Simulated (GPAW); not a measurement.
# BePd in GPAW: convergence with k mesh

Input of the first run (k mesh 2 × 2 × 2); the others differ in this setting and in those tied to it:

The input run.py:

```python
from ase.dft.bandgap import bandgap
from ase.io import read, write
from ase.units import GPa
from gpaw import GPAW, PW

atoms = read('POSCAR')

calc = GPAW(mode=PW(800),
            xc='MGGA_X_R2SCAN+MGGA_C_R2SCAN',
            kpts={'size': (2, 2, 2), 'gamma': True},
            occupations={'name': 'fermi-dirac', 'width': 0.05},
            nbands=19,
            convergence={'density': 1e-05, 'energy': 1e-05},
            maxiter=100,
            txt='gpaw.txt')
atoms.calc = calc
energy = atoms.get_potential_energy()
forces = atoms.get_forces()
stress = atoms.get_stress()
calc.write('gs.gpw')
write('result.traj', atoms)
print(f'Energy: {energy:.6f} eV')
print('Forces (eV/A):')
print(forces.round(4))
print('Stress (GPa):', (stress / GPa).round(3))
print('Fermi level:', round(calc.get_fermi_level(), 4), 'eV')
print(f'Gap: {bandgap(calc)[0]:.4f} eV, direct: {bandgap(calc, direct=True)[0]:.4f} eV')
```

File POSCAR:

```
BePd
1.0
    2.8130000000      0.0000000000      0.0000000000
    0.0000000000      2.8130000000      0.0000000000
    0.0000000000      0.0000000000      2.8130000000
Pd Be
1 1
Direct
    0.5000000000      0.5000000000      0.5000000000
    0.0000000000      0.0000000000      0.0000000000
```

Potentials or basis: GPAW PAW data sets (gpaw-data 1.2.1), pw.

The run is started by

```console
$ OMP_NUM_THREADS=1 python run.py
```

Hardware: 1 thread of Arm Neoverse V1, with other jobs on the host.

| k mesh | energy less the tightest run, at zero smearing (meV/atom) | pressure (GPa) | gap on the mesh (eV) | SCF cycles | CPU time (s) | peak memory (GiB) |
| --- | --- | --- | --- | --- | --- | --- |
| 2 × 2 × 2 | 806.30 | 10.12 | 0.000 | 20 | 11 | 0.21 |
| 3 × 3 × 3 | -152.61 | 0.07 | 2.191 | 10 | 6.8 | 0.21 |
| 4 × 4 × 4 | 84.71 | 3.13 | 0.000 | 11 | 13 | 0.21 |
| 5 × 5 × 5 | -29.73 | 0.71 | 0.000 | 10 | 12 | 0.21 |
| 6 × 6 × 6 | 13.06 | 1.81 | 0.000 | 10 | 20 | 0.22 |
| 7 × 7 × 7 | -0.70 | 1.64 | 0.000 | 11 | 21 | 0.22 |
| 9 × 9 × 9 | 0.04 | 1.44 | 0.000 | 11 | 35 | 0.23 |
| 10 × 10 × 10 | -5.45 | 1.79 | 0.000 | 11 | 55 | 0.24 |
| 13 × 13 × 13 | 0.00 | 1.60 | 0.000 | 11 | 78 | 0.25 |

Against the tightest run, the gap on the mesh stays within 0.01 eV from 4 × 4 × 4 on. Not settled before the last step: the energy (to 1 meV/atom), the pressure (to 0.1 GPa). Meshes of other sizes hit other points, so gaps and Fermi surfaces needn't settle smoothly. The tightest run that finished is the yardstick and may itself not be fully converged.

Caveat, for the tightest run too: the PAW data sets were made with another functional, which shifts forces and pressure a little.
